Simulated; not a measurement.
# Li2H2SO5: field gradients at two levels of theory

Cell: a computed structure from the Materials Project (it need not be an observed phase), taken as it stands.

Space group P2_1 (No. 4); a = 5.5559, b = 4.9040, c = 8.2696 Å, β = 107.11°.

```
site  Wyckoff  site symmetry       x       y       z
 Li1       2a              1  0.4397  0.0106  0.6051
 Li2       2a              1  0.3033  0.5010  0.9932
  H5       2a              1  0.0049  0.3665  0.4404
  H6       2a              1  0.9697  0.6145  0.3095
   S       2a              1  0.7067  0.4974  0.7915
 O11       2a              1  0.5648  0.3874  0.6216
 O13       2a              1  0.0871  0.0370  0.5982
 O14       2a              1  0.3990  0.8761  0.0780
 O15       2a              1  0.6731  0.7997  0.7903
 O19       2a              1  0.9764  0.4247  0.8286
```

One atom of each set is listed.

First run. Level of theory: DFT, PBE, plane waves and PAW, scalar-relativistic, 420 eV cutoff, Γ-centred 4×4×3 k-points, Fermi–Dirac smearing 0.02 eV.

```tsv
site	V_zz (10²¹ V/m²)	η
Li1	-0.050	0.92
Li2	-0.067	0.21
H5	3.65	0.11
H6	3.58	0.11
S	-0.66	0.18
O11	13.76	0.12
O13	-13.86	0.85
O14	13.68	0.09
O15	13.68	0.09
O19	13.55	0.11
```

Second run. The same atoms and settings, except that the functional is r2SCAN and the cutoff is 500 eV.

**Question.** What does the second run give?

**Answer.** 

```csv
site,V_zz,η,change of V_zz
Li1,-0.050,0.85,0.00
Li2,-0.063,0.23,0.00
H5,3.56,0.12,-0.09
H6,3.50,0.11,-0.08
S,-0.70,0.18,-0.04
O11,14.21,0.11,+0.45
O13,-14.23,0.85,-0.37
O14,14.14,0.07,+0.46
O15,14.13,0.09,+0.45
O19,14.00,0.09,+0.45
```

The largest change of V_zz is on O14, from 13.68 to 14.14. In per cent, |V_zz| changes by -2 on H, +6 on S, +3 on O (all sites that start above 0.5).

With these PAW files V_zz is typically within 2 to 3 % of all-electron values, but misses above 10 % occur on Li. The lattice is static: at room temperature water may turn and average the couplings of its hydrogen.
For the first run: The largest force is 0.3 eV/Å, so the atoms aren't at the calculated equilibrium and relaxing them would move these values.
For the second run: The largest force is 0.6 eV/Å, so the atoms aren't at the calculated equilibrium and relaxing them would move these values.

Cost: of two timed runs behind this (inputs of 20 atoms), the shorter needed 35 s of wall time and the longer 72 s, on one thread of Arm Neoverse V2. Launch command: `dft run input.yaml --threads 1 --pin off --max-ram 2560MiB --backend cpu --events-out ev --progress --plain --runs-dir out`. The hosts were shared, and the program was a development build.
